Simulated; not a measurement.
Runs of the program on TaC. The structure is cubic, space group Fm-3m (No. 225). Conventional cell: a = 4.446 Å, b = 4.446 Å, c = 4.446 Å, α = 90.00°, β = 90.00°, γ = 90.00°. Ta (site symmetry m-3m) has 6 C at 2.22 Å as nearest neighbours. Around C (site symmetry m-3m) lie 6 Ta at 2.22 Å.

```tsv
screening (1/Å)	gap on the mesh (eV)	pressure (GPa)
0.3	none	1.1
0.2	none	(b)
0.15	none	0.3
0.1	none	0.2
0.4	none	1.7
0.6	none	(a)
```

Alike in all rows: task single point; level HSE06 form with a typed share of exact exchange; potentials or basis built-in PAW; no spin polarisation; cell as given; k mesh 5 × 5 × 5; cutoff (eV) 420; smearing fermi-dirac 0.05 eV; the mesh is coarse, so values aren't converged.

**Question.** Fill in the values left out.

**Answer.** (a) 3.0; (b) 0.5.

Caveats: all runs use coarse meshes; the PAW data sets come from PBE, with cores solved anew for the run's functional, which leaves a small shift of forces and pressure; the thresholds are loose for stress.

A k mesh can miss the band edges, and the runs leave out spin-orbit coupling on Ta.

A gap of «none» marks a metal or a gap under the smearing width.

Cost: 6 timed runs behind this (inputs of 2 atoms) took 7.7 to 7.8 s of wall time each (median 7.7 s), on 2 threads of Arm Neoverse V1. Launch command: `dft run input.yaml --threads 2 --pin off --max-ram 5632MiB --backend cpu --events-out ev --progress --plain --runs-dir out`. The hosts were shared with other jobs. The program was a development build.
